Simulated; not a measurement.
Runs of the program on LaSi3Ir. Symmetry: I4mm, No. 107, tetragonal system. Conventional cell: a = 4.278 Å, b = 4.278 Å, c = 9.830 Å, α = 90.00°, β = 90.00°, γ = 90.00°. Ir (site symmetry 4mm) is surrounded by 5 Si at 2.38 to 2.40 Å. La (site symmetry 4mm) has 12 Si at 3.15 to 3.34 Å and 5 Ir at 3.39 Å as nearest neighbours. Si (site symmetry 4mm) has 1 Ir at 2.40 Å and 4 Si at 2.60 Å as nearest neighbours. Si (site symmetry 2mm) has 2 Ir at 2.38 Å and 2 Si at 2.60 Å as nearest neighbours.

```tsv
task	level	spin	cell	k mesh	cutoff (eV)	smearing	points for each segment of the path	gap on the mesh (eV)	pressure (GPa)	relaxed volume (Å³/atom)	largest force (eV/Å)
relaxation of cell and atoms	RPBE	off	relaxed	9 × 9 × 9	420	fermi-dirac 0.05 eV	-	none	0.0	(b)	-
band structure	PBEsol	SOC, no magnetisation	as given	7 × 7 × 7	420	fermi-dirac 0.05 eV	14	none	-1.7	-	0.35
band structure	r2SCAN	off	as given	9 × 9 × 9	500	fermi-dirac 0.05 eV	14	none	1.2	-	0.29
single point	PBE	off	as given	9 × 9 × 9	420	gaussian 0.012 eV	-	none	2.4	-	(a)
relaxation of cell and atoms	BLYP	off	relaxed	9 × 9 × 9	420	fermi-dirac 0.05 eV	-	none	0.0	19.33	-
```

Alike in all rows: potentials or basis built-in PAW.

Q: Fill in the values left out.

A: (a) 0.39; (b) 18.58.

Caveats: the PAW data sets come from PBE, with cores solved anew for the run's functional, which leaves a small shift of forces and pressure (some runs); the plane-wave basis is chosen anew once the cell has moved, so the energies of steps on either side of that aren't comparable (some runs); the magnetic or orbital state may not be the lowest (some runs); spin-orbit coupling is left out, which moves the levels of the heavy elements (some runs).

A k mesh can miss the band edges, and rows without SOC leave out spin-orbit coupling on Ir, La.

A gap of «none» marks a metal or a gap under the smearing width.

Wall-clock times with 5 atoms in the input: PBE single point, 5 s; r2SCAN band structure, 18 s; RPBE cell relaxation, 30 s; BLYP cell relaxation, 32 s; PBEsol band structure with spin-orbit coupling, 61 s. They ran on 2 threads of Intel Xeon 6975P-C (Granite Rapids). Launch command: `dft run input.yaml --threads 2 --pin off --max-ram 5632MiB --backend cpu --events-out ev --progress --plain --runs-dir out`. This isn't a like-for-like benchmark. The hosts were shared, so the times are rough. The program was a development build.
